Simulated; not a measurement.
The system is Os.

```
Os
1.0
     2.73410    0.00000    0.00000
    -1.36705    2.36780    0.00000
     0.00000    0.00000    4.31970
Os
2
Direct
  0.66667 0.33333 0.75000
  0.33333 0.66667 0.25000
```

Base run:

```yaml
Program: an electronic-structure code
Functional: PBEsol
Potentials_or_basis: all-electron PAW datasets made for the crystal
Cutoff: 320 eV
Density_cutoff: 1280 eV
k_mesh: 11 × 11 × 6
Occupations: fermi-dirac, width 0.05 eV
Spin: no spin polarisation
```

Its results: pressure -2.7 GPa.

Question: The run is repeated on the same cell with these changes: potentials or basis from all-electron PAW datasets made for the crystal to all-electron LAPW, non-relativistic; cutoff from 320 eV to 292 eV; density cutoff from 1280 eV to 1168 eV. What comes out?

Answer: Pressure 30.4 GPa.

Caveats: the pressure on the cell as given is tens of GPa (some runs); relativity is left out, which matters for the heavier elements (some runs).

Not every run made on this cell is shown here.

Of two timed runs behind this (PBEsol band structure; inputs of 2 atoms), the shorter needed 1.7 min of wall time and the longer 2.5 min, on one thread of Intel Xeon at 2.5 GHz (Skylake/Cascade Lake). The hosts were shared with other jobs. The program was a development build.
